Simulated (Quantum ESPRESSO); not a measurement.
# Te2Pd (Merenskyite) (P-3m1) in Quantum ESPRESSO: settings compared, part 2 of 2

Quantum ESPRESSO 7.5. Earlier steps stand in the parts before.

## (3) Wannier functions, PBE

pw.in reads:

```
&CONTROL
  calculation = 'scf'
  prefix = 'pwscf'
  outdir = './tmp'
  pseudo_dir = './pseudo'
  tprnfor = .true.
  tstress = .true.
  disk_io = 'low'
/
&SYSTEM
  ibrav = 0
  nat = 3
  ntyp = 2
  ecutwfc = 36
  ecutrho = 216
  nbnd = 22
  occupations = 'smearing'
  smearing = 'fd'
  degauss = 0.00367493
/
&ELECTRONS
  conv_thr = 6d-10
  electron_maxstep = 120
  mixing_beta = 0.5
/
ATOMIC_SPECIES
Te   127.6000 Te.GGA_PBE-JTH.UPF
Pd   106.4200 Pd.GGA_PBE-JTH.UPF
CELL_PARAMETERS angstrom
   4.0365000000    0.0000000000    0.0000000000
  -2.0182500000    3.4957115424    0.0000000000
   0.0000000000    0.0000000000    5.1262000000
ATOMIC_POSITIONS crystal
Te     0.6666666667    0.3333333333    0.7500000000
Te     0.3333333333    0.6666666667    0.2500000000
Pd     0.0000000000    0.0000000000    0.0000000000
K_POINTS automatic
6 6 4 0 0 0
```

nscf.in reads:

```
&CONTROL
  calculation = 'nscf'
  prefix = 'pwscf'
  outdir = './tmp'
  pseudo_dir = './pseudo'
  disk_io = 'low'
/
&SYSTEM
  ibrav = 0
  nat = 3
  ntyp = 2
  ecutwfc = 36
  ecutrho = 216
  nbnd = 32
  occupations = 'smearing'
  smearing = 'fd'
  degauss = 0.00367493
  nosym = .true.
  noinv = .true.
/
&ELECTRONS
  conv_thr = 1d-09
  electron_maxstep = 120
  mixing_beta = 0.5
  diago_full_acc = .true.
/
ATOMIC_SPECIES
Te   127.6000 Te.GGA_PBE-JTH.UPF
Pd   106.4200 Pd.GGA_PBE-JTH.UPF
CELL_PARAMETERS angstrom
   4.0365000000    0.0000000000    0.0000000000
  -2.0182500000    3.4957115424    0.0000000000
   0.0000000000    0.0000000000    5.1262000000
ATOMIC_POSITIONS crystal
Te     0.6666666667    0.3333333333    0.7500000000
Te     0.3333333333    0.6666666667    0.2500000000
Pd     0.0000000000    0.0000000000    0.0000000000
K_POINTS crystal
75
  0.00000000   0.00000000   0.00000000 1.33333333e-02
  0.00000000   0.00000000   0.33333333 1.33333333e-02
  0.00000000   0.00000000   0.66666667 1.33333333e-02
  0.00000000   0.20000000   0.00000000 1.33333333e-02
  0.00000000   0.20000000   0.33333333 1.33333333e-02
  0.00000000   0.20000000   0.66666667 1.33333333e-02
[... 67 lines left out ...]
  0.80000000   0.80000000   0.33333333 1.33333333e-02
  0.80000000   0.80000000   0.66666667 1.33333333e-02
```

pw2wan.in reads:

```
&INPUTPP
  prefix = 'pwscf'
  outdir = './tmp'
  seedname = 'w'
  write_mmn = .true.
  write_amn = .true.
  scdm_proj = .true.
  scdm_entanglement = 'erfc'
  scdm_mu = 13.59
  scdm_sigma = 1
/
```

bands.in reads:

```
&CONTROL
  calculation = 'bands'
  prefix = 'pwscf'
  outdir = './tmp'
  pseudo_dir = './pseudo'
  disk_io = 'low'
/
&SYSTEM
  ibrav = 0
  nat = 3
  ntyp = 2
  ecutwfc = 36
  ecutrho = 216
  nbnd = 32
  occupations = 'smearing'
  smearing = 'fd'
  degauss = 0.00367493
/
&ELECTRONS
  conv_thr = 1d-08
  electron_maxstep = 120
  mixing_beta = 0.5
  diago_full_acc = .true.
/
ATOMIC_SPECIES
Te   127.6000 Te.GGA_PBE-JTH.UPF
Pd   106.4200 Pd.GGA_PBE-JTH.UPF
CELL_PARAMETERS angstrom
   4.0365000000    0.0000000000    0.0000000000
  -2.0182500000    3.4957115424    0.0000000000
   0.0000000000    0.0000000000    5.1262000000
ATOMIC_POSITIONS crystal
Te     0.6666666667    0.3333333333    0.7500000000
Te     0.3333333333    0.6666666667    0.2500000000
Pd     0.0000000000    0.0000000000    0.0000000000
K_POINTS crystal
93
  0.00000000   0.00000000   0.00000000 1
  0.04166700   0.00000000   0.00000000 1
  0.08333300   0.00000000   0.00000000 1
  0.12500000   0.00000000   0.00000000 1
  0.16666700   0.00000000   0.00000000 1
  0.20833300   0.00000000   0.00000000 1
[... 85 lines left out ...]
  0.33333300   0.33333300   0.43750000 1
  0.33333300   0.33333300   0.50000000 1
```

w.win reads:

```
num_wann = 17
num_bands = 28
auto_projections = true
dis_num_iter = 0
num_iter = 400
conv_tol = 1.0d-9
conv_window = 4
num_print_cycles = 40
fermi_energy = 11.5908
bands_plot = true
write_hr = true
mp_grid = 5 5 3
exclude_bands = 1-4
begin unit_cell_cart
ang
  4.0365000000   0.0000000000   0.0000000000
 -2.0182500000   3.4957115424   0.0000000000
  0.0000000000   0.0000000000   5.1262000000
end unit_cell_cart
begin atoms_frac
Te   0.6666666667   0.3333333333   0.7500000000
Te   0.3333333333   0.6666666667   0.2500000000
Pd   0.0000000000   0.0000000000   0.0000000000
end atoms_frac
begin kpoint_path
G   0.0000000000   0.0000000000   0.0000000000  M   0.5000000000   0.0000000000   0.0000000000
M   0.5000000000   0.0000000000   0.0000000000  K   0.3333333333   0.3333333333   0.0000000000
K   0.3333333333   0.3333333333   0.0000000000  G   0.0000000000   0.0000000000   0.0000000000
G   0.0000000000   0.0000000000   0.0000000000  A   0.0000000000   0.0000000000   0.5000000000
A   0.0000000000   0.0000000000   0.5000000000  L   0.5000000000   0.0000000000   0.5000000000
L   0.5000000000   0.0000000000   0.5000000000  H   0.3333333333   0.3333333333   0.5000000000
H   0.3333333333   0.3333333333   0.5000000000  A   0.0000000000   0.0000000000   0.5000000000
L   0.5000000000   0.0000000000   0.5000000000  M   0.5000000000   0.0000000000   0.0000000000
K   0.3333333333   0.3333333333   0.0000000000  H   0.3333333333   0.3333333333   0.5000000000
end kpoint_path
bands_num_points = 12
begin kpoints
  0.00000000   0.00000000   0.00000000
  0.00000000   0.00000000   0.33333333
  0.00000000   0.00000000   0.66666667
  0.00000000   0.20000000   0.00000000
  0.00000000   0.20000000   0.33333333
  0.00000000   0.20000000   0.66666667
[... 67 lines left out ...]
  0.80000000   0.80000000   0.33333333
  0.80000000   0.80000000   0.66666667
end kpoints
```

Potentials or basis: JTH 2.0 PBE.

Command:

```bash
$ OMP_NUM_THREADS=1 pw.x -in pw.in > pw.out
$ OMP_NUM_THREADS=1 pw.x -in nscf.in > nscf.out
$ wannier90.x -pp w
$ OMP_NUM_THREADS=1 pw2wannier90.x -in pw2wan.in > pw2wan.out
$ wannier90.x w
$ OMP_NUM_THREADS=1 pw.x -in bands.in > bands.out
```

pw.out:

```text
This program is part of the open-source Quantum ESPRESSO suite
     for quantum simulation of materials; please cite
         "P. Giannozzi et al., J. Phys.:Condens. Matter 21 395502 (2009);
         "P. Giannozzi et al., J. Phys.:Condens. Matter 29 465901 (2017);
         "P. Giannozzi et al., J. Chem. Phys. 152 154105 (2020);
     in publications or presentations arising from this work. More details at

     file Te.GGA_PBE-JTH.UPF: wavefunction(s)  0S 0P renormalized
     file Pd.GGA_PBE-JTH.UPF: wavefunction(s)  4S 5S 4P 0P 4D 0D renormalized
     Message from routine setup:
     using ibrav=0 with symmetry is DISCOURAGED, use correct ibrav instead

     G-vector sticks info
     --------------------
     sticks:   dense  smooth     PW     G-vecs:    dense   smooth      PW
     Sum         859     583    169                26151    14347    2373

     Using Slab Decomposition

     bravais-lattice index     =            0
[... 354 lines left out ...]
     6.9274   7.1556   7.6280   8.1490   8.4015   9.1780  10.0144  11.9291
    13.3992  16.7293  17.1363  18.6519  19.6485  20.6425

     the Fermi energy is    11.5908 ev

!    total energy              =   -1237.28302258 Ry
     total all-electron energy =     -1237.283023 Ry
     estimated scf accuracy    <          3.0E-11 Ry
     smearing contrib. (-TS)   =      -0.00105752 Ry
     internal energy E=F+TS    =   -1237.28196506 Ry

     The total energy is F=E-TS. E is the sum of the following terms:
     one-electron contribution =    -184.10187383 Ry
     hartree contribution      =      79.80898173 Ry
     xc contribution           =     -38.67524618 Ry
     ewald contribution        =    -172.15299277 Ry
     one-center paw contrib.   =    -922.16083402 Ry

     convergence has been achieved in  11 iterations

     negative rho (up, down):  1.041E-02 0.000E+00

     Forces acting on atoms (cartesian axes, Ry/au):

     atom    1 type  1   force =     0.00000000   -0.00000000   -0.04903870
     atom    2 type  1   force =     0.00000000   -0.00000000    0.04903870
     atom    3 type  2   force =     0.00000000    0.00000000    0.00000000

     Total force =     0.069351     Total SCF correction =     0.000008

     Computing stress (Cartesian axis) and pressure

     negative rho (up, down):  1.041E-02 0.000E+00
          total   stress  (Ry/bohr**3)                   (kbar)     P=       87.00
   0.00064058   0.00000000  -0.00000000           94.23        0.00       -0.00
   0.00000000   0.00064058  -0.00000000            0.00       94.23       -0.00
  -0.00000000  -0.00000000   0.00049308           -0.00       -0.00       72.53

=------------------------------------------------------------------------------=
   JOB DONE.
=------------------------------------------------------------------------------=
```

w-pp.out:

```text
b_k Directions (Ang^-1)                          |
 |                           -----------------------                          |
 |            No.           x           y           z                         |
 |            ---        --------------------------------                     |
 |             1         0.000000    0.359480    0.000000                     |
 |             2         0.311318    0.179740    0.000000                     |
 |             3         0.311318   -0.179740    0.000000                     |
 |             4         0.000000    0.000000    0.408567                     |
 +----------------------------------------------------------------------------+

 Time to get kmesh              0.019 (sec)
 *============================================================================*
 |                              MEMORY ESTIMATE                               |
 *============================================================================*
 |                        Disentanglement           11.33 Mb                  |
 |                            Wannierise:            7.62 Mb                  |
 |                          plot_wannier:            7.62 Mb                  |
 *----------------------------------------------------------------------------*

 Starting a new Wannier90 calculation ...

 Time to write kmesh            0.025 (sec)

 Exiting... w.nnkp written.
```

Run time: 5.1 min. Hardware: 1 thread of Arm Neoverse V2, shared host; peak memory 0.15 GiB.

Results:

```
Free energy                   : -16834.0931 eV
Pressure                      : 8.7 GPa
Largest force                 : 1.261 eV/Å
Band gap on the k mesh        : none (metal or under the smearing width)
Total Wannier spread          : 66.65 Å² over 17 functions
RMS miss of the Wannier bands : 0.060 eV
```

Forces in eV/Å, atoms in the order of the input:
```
Te   0.000  0.000 -1.261
Te   0.000  0.000  1.261
Pd   0.000  0.000  0.000
```

Levels at the corners of the path, in eV from the Fermi level:
| point | band 11 | band 12 | band 13 | band 14 | band 15 | band 16 | band 17 | band 18 | band 19 | band 20 |
| --- | --- | --- | --- | --- | --- | --- | --- | --- | --- | --- |
| Γ | -3.72 | -2.45 | -0.28 | -0.28 | 0.75 | 0.75 | 1.66 | 2.95 | 5.19 | 6.43 |
| M | -3.52 | -3.41 | -3.31 | -3.05 | -2.56 | 0.05 | 2.28 | 3.67 | 5.91 | 6.34 |
| K | -4.21 | -3.60 | -1.94 | -1.94 | -1.66 | -0.44 | -0.44 | 3.90 | 6.70 | 7.71 |
| Γ | -3.72 | -2.45 | -0.28 | -0.28 | 0.75 | 0.75 | 1.66 | 2.95 | 5.19 | 6.43 |
| A | -3.75 | -2.00 | -0.97 | -0.92 | -0.92 | 1.78 | 1.78 | 4.62 | 5.48 | 5.48 |
| L | -3.54 | -3.42 | -3.09 | -2.36 | -0.44 | 0.31 | 1.18 | 4.76 | 5.15 | 7.09 |
| H | -3.95 | -3.79 | -3.46 | -2.77 | -2.77 | 2.34 | 2.34 | 7.26 | 7.37 | 7.37 |
| A | -3.75 | -2.00 | -0.97 | -0.92 | -0.92 | 1.78 | 1.78 | 4.62 | 5.48 | 5.48 |
| L | -3.54 | -3.42 | -3.09 | -2.36 | -0.44 | 0.31 | 1.18 | 4.76 | 5.15 | 7.09 |
| M | -3.52 | -3.41 | -3.31 | -3.05 | -2.56 | 0.05 | 2.28 | 3.67 | 5.91 | 6.34 |
| K | -4.21 | -3.60 | -1.94 | -1.94 | -1.66 | -0.44 | -0.44 | 3.90 | 6.70 | 7.71 |
| H | -3.95 | -3.79 | -3.46 | -2.77 | -2.77 | 2.34 | 2.34 | 7.26 | 7.37 | 7.37 |

Wannier functions:
```tsv
function	nearest atom	distance (Å)	spread (Å²)	on-site energy from the reference level (eV)
1	3 Pd	0.06	1.77	-2.52
2	3 Pd	0.12	1.82	-2.63
3	3 Pd	0.09	1.56	-2.76
4	3 Pd	0.17	2.02	-2.54
5	3 Pd	0.18	1.95	-2.63
6	2 Te	0.70	2.84	-3.42
7	1 Te	0.69	2.54	-3.50
8	1 Te	0.62	2.37	-3.74
9	1 Te	0.69	2.54	-3.45
10	2 Te	0.74	2.43	-4.00
11	2 Te	0.71	2.66	-3.54
12	3 Pd	0.26	3.46	-1.65
13	2 Te	0.79	5.13	-0.55
14	2 Te	1.02	7.65	1.87
15	1 Te	0.47	3.22	-3.11
16	3 Pd	1.03	11.35	4.08
17	3 Pd	0.99	11.35	4.49
```

Parts of the spread (Å²): invariant 34.99, diagonal 1.815, off-diagonal 29.85, total 66.65. Against the direct bands the interpolation misses by 60 meV (root mean square) and 314 meV at most, for states up to 1 eV over the reference level.

Caveat: the k mesh is coarse; the cutoff is low for these files, which shifts pressure and relaxed volume; spin-orbit coupling is left out, which moves the levels of the heavy elements; the cell's inner coordinates are idealised or old, which leaves forces on the atoms.
